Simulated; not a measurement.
The system is NbW.

```
W Nb
1.0
     1.61743   -2.27363    0.00000
     1.61743    2.27363    0.00000
     0.00000    0.00000    4.59849
W Nb
1 1
Direct
  0.50000 0.50000 0.50000
  0.00000 0.00000 0.00000
```

The cell comes from a database or a generator and needn't be the stable form of this composition.

* Program: an electronic-structure code
* Task: single point
* Functional: PBE
* Potentials or basis: built-in PAW
* Cutoff: 420 eV (not typed: the program's choice for these potentials)
* k mesh: 10 × 10 × 6
* Occupations: fermi-dirac, width 0.05 eV
* Spin: no spin polarisation

On this cell: pressure 0.5 GPa; largest force under 0.003 eV/Å; band gap on the k mesh none (metal or under the smearing width).

The same run follows on a disturbed copy (atoms moved at random, drawn with an rms of 0.05 Å):

```
W Nb
1.0
     1.61743   -2.27363    0.00000
     1.61743    2.27363    0.00000
     0.00000    0.00000    4.59849
W Nb
1 1
Direct
  0.49160 0.50511 0.50362
  0.99746 0.01451 0.00311
```

**Question.** What does the disturbed cell give?

**Answer.** The energy (extrapolated to zero smearing) moves by +1.3 meV/atom; pressure 0.5 GPa; largest force 0.192 eV/Å; band gap on the k mesh none (metal or under the smearing width).

Forces on the atoms (eV/Å):
```
W    0.183  0.050 -0.026
Nb  -0.183 -0.050  0.026
```

Stress tensor (GPa, compression positive):
```
 0.23 -0.01  0.00
-0.01  0.74  0.00
 0.00  0.00  0.64
```

Timing: of two timed runs behind this (PBE single point; inputs of 2 atoms), the shorter needed 2.5 s of wall time and the longer 7.6 s, on 2 threads of Arm Neoverse V1. Launch command: `dft run input.yaml --threads 2 --pin off --max-ram 5120MiB --backend cpu --events-out ev --progress --plain --runs-dir out`. The hosts were shared, so the times are rough. The program was a development build.
